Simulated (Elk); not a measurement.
Crystal: LiH.

```
Li H
1.0
     0.00000    2.03675    2.03675
     2.03675    0.00000    2.03675
     2.03675    2.03675    0.00000
Li H
1 1
Cartesian
  0.0000 0.0000 0.0000
  2.0368 2.0368 2.0368
```

Base run:

* Program: Elk 11.2.3 (patched build)
* Functional: PBEsol
* Potentials or basis: APW+lo
* rgkmax: 8
* k mesh: 11 × 11 × 11
* Occupations: fermi-dirac, width 0.05 eV
* Spin: no spin polarisation

Its results: band gap on the k mesh 2.97 eV, direct.

Q: The run is repeated on the same cell with these changes: functional from PBEsol to LDA. What comes out?

A: Band gap on the k mesh 2.85 eV, direct.

Caveats: the mesh misses the band edges, which the band path finds closer together.

Not every run made on this cell is shown here.

Timing: of two timed runs behind this (inputs of 2 atoms), the shorter took 8.7 s of wall time and the longer 12 s, on 2 threads of Arm Neoverse V2. The hosts were shared with other jobs.
